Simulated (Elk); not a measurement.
Ir: Kohn–Sham core eigenvalues

```yaml
crystal:
  lattice:
    - [2.75138, 0.00000, 0.00000]
    - [-1.37569, 2.38276, 0.00000]
    - [0.00000, 0.00000, 4.46229]
  atoms:
    - { symbol: Ir, position: [0.66667, 0.33333, 0.75000] }
    - { symbol: Ir, position: [0.33333, 0.66667, 0.25000] }
```

Atom numbers follow the list: Ir1, Ir2.

The cell is the one relaxed in the Materials Project (mp-2647032), not relaxed further here; entries there can be hypothetical.

The calculation used Elk 11.2.3 with local patches, DFT, PBE, all-electron APW+lo, Dirac cores, scalar-relativistic bands.

The runs use a Γ-centred 14×14×8 k mesh, Fermi–Dirac smearing of 0.0544 eV, R·Kmax = 8 on the mean sphere radius, lmax = 10, no spin polarisation; no run of a second program bears this one out, and levels, gaps and moments can depend on Elk's basis and start.

Levels are Kohn–Sham eigenvalues in eV below the Fermi level. Cores are solved by the Dirac equation on point nuclei, without Breit or QED terms; the bands are scalar-relativistic. These are initial-state values: measured binding energies are usually larger (except deep s levels of the heaviest atoms), while splittings and shifts carry over better.

Question: List the core levels of Ir1.

Answer: 1s 76017.6, 2s 13284.3, 2p1/2 12723.5, 2p3/2 11095.6, 3s 3103.4, 3p1/2 2852.5, 3p3/2 2496.0, 3d3/2 2078.0, 3d5/2 2000.9, 4s 658.30, 4p1/2 552.50, 4p3/2 468.19, 4d3/2 294.97, 4d5/2 279.32, 5s 92.87.

Question: What are the spin–orbit splittings of the core shells of Ir1?

Answer: 2p 1627.9 eV, 3p 356.5 eV, 3d 77.1 eV, 4p 84.3 eV, 4d 15.7 eV.

Shifts from these values (positive: deeper below the Fermi level) under changes of the run:

```csv
change,Ir1 1s (eV),Ir1 5s (eV)
volume scaled by 1.03,-0.05,-0.08
volume scaled by 0.97,?,+0.09
functional AM05,?,+0.06
```

Question: Give the missing entry: row "volume scaled by 0.97", column "Ir1 1s (eV)".

Answer: +0.05.

Question: Give the missing entry: row "functional AM05", column "Ir1 1s (eV)".

Answer: -58.25.

Cost: 4 timed runs behind this (inputs of 2 atoms) needed 42 s to 2.8 min of wall time each, on one thread of Arm Neoverse N1 (where recorded). Some hosts were shared, so the times are rough.
